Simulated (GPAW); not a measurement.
AlRh:

```
Rh Al
1.0
     2.97732    0.00000    0.00000
     0.00000    2.97732    0.00000
     0.00000    0.00000    2.97732
Rh Al
1 1
Cartesian
  1.4887 1.4887 1.4887
  0.0000 0.0000 0.0000
```

The cell comes from a database or a generator and needn't be the stable form of this composition.

Base run:

| Property | Result |
| --- | --- |
| Program | GPAW 26.7.0 |
| Functional | r2SCAN |
| Potentials or basis | GPAW PAW data sets (gpaw-data 1.2.1) |
| Cutoff | 600 eV |
| Basis | pw |
| k mesh | 9 × 9 × 9 |
| Occupations | fermi-dirac, width 0.05 eV |
| Spin | no spin polarisation |

Its results: pressure 2.6 GPa.

After a change of settings the same cell gave: pressure 6.7 GPa. Which change was it?
A. functional from r2SCAN to PBE
B. functional from r2SCAN to RPBE; potentials or basis from GPAW PAW data sets (gpaw-data 1.2.1) to the program's PAW data sets (release 1.2.1) made for this functional
C. functional from r2SCAN to PBEsol; potentials or basis from GPAW PAW data sets (gpaw-data 1.2.1) to PAW data sets generated in the run's folder for this functional
D. functional from r2SCAN to LDA; potentials or basis from GPAW PAW data sets (gpaw-data 1.2.1) to the program's PAW data sets (release 1.2.1) made for this functional

A.

Caveats: the PAW data sets were made with another functional, which shifts forces and pressure a little (some runs).

Timing: 7 timed runs behind this (inputs of 2 atoms) needed 35 to 94 s of wall time each (median 38 s), on one thread of Arm Neoverse V1. Of these: LDA band structure, 35 s; RPBE band structure, 38 s; PBE band structure, 38 s; PBEsol band structure, 39 s; r2SCAN band structure, 94 s. The times give a sense of scale, and aren't a controlled comparison. The hosts were shared, so the times are rough.
